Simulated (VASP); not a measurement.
Crystal: TiCo3.

```xyz
4
Lattice="3.5710 0.0000 0.0000 0.0000 3.5710 0.0000 0.0000 0.0000 3.5710" Properties=species:S:1:pos:R:3 pbc="T T T"
Co    1.7855    1.7855    0.0000
Co    1.7855    0.0000    1.7855
Co    0.0000    1.7855    1.7855
Ti    0.0000    0.0000    0.0000
```

- Program: VASP 6.6.1
- Task: relaxation of cell and atoms
- Functional: PBE
- Potentials or basis: VASP PAW PBE potentials, release 64 (Co, Ti_sv)
- Cutoff: 600 eV
- k mesh: 6 × 6 × 6
- Occupations: fermi-dirac, width 0.05 eV
- Spin: collinear spin, antiferromagnetic start
- Starting moments: [2.0, -2.0, 2.0, -1.0] μB
- Hubbard terms: Co d U = 2 eV, Ti d U = 2 eV

At the start: pressure 7.7 GPa; volume 11.38 Å³/atom.

Problem. How do energy, volume and symmetry change on relaxing?

Solution. Over 20 steps the energy falls by 91.3 meV/atom and the volume is 11.87 Å³/atom (+4.2 %); space group P4/mmm (No. 123, to 0.05 Å); moment 2.74 μB per cell.

The path:
```csv
step,energy change (eV),largest force (eV/Å),pressure (GPa),volume (Å³)
1,0.0000,0.0000,7.73,45.54
2,-0.0691,0.0000,-5.40,49.24
3,-0.0759,0.0000,-2.23,48.22
4,-0.1698,0.0000,-2.05,48.46
5,-0.3006,0.0000,-2.58,48.64
6,-0.3335,0.0000,-3.31,48.59
7,-0.3447,0.0000,-3.31,48.53
8,-0.3488,0.0000,-3.27,48.50
9,-0.3505,0.0000,-3.24,48.48
10,-0.3512,0.0000,-3.27,48.47
11,-0.3516,0.0000,-3.28,48.47
12,-0.3542,0.0000,2.47,46.90
13,-0.3601,0.0000,-0.25,47.60
14,-0.3616,0.0000,-0.14,47.57
15,-0.3633,0.0000,0.06,47.51
16,-0.3646,0.0000,0.41,47.37
17,-0.3573,0.0000,1.23,47.08
18,-0.3648,0.0000,0.55,47.33
19,-0.3633,0.0000,-1.26,47.83
20,-0.3651,0.0000,0.08,47.47
```

Final structure:
```
CELL_PARAMETERS angstrom
3.58177 0.00000 0.00000
0.00000 3.70017 0.00000
0.00000 0.00000 3.58177
ATOMIC_POSITIONS crystal
Co 0.50000 0.50000 0.00000
Co 0.50000 0.00000 0.50000
Co 0.00000 0.50000 0.50000
Ti 0.00000 0.00000 0.00000
```

Caveat: the U is typed as a test and isn't derived for this compound.

The PBE+U cell relaxation behind this (4 atoms in its input) took 38 min (wall time) on one MPI rank of AMD EPYC 9R45 (Zen 5). Launch command: `mpirun -np 1 vasp_std > vasp.out`. The host was shared with other jobs, which can slow a run.
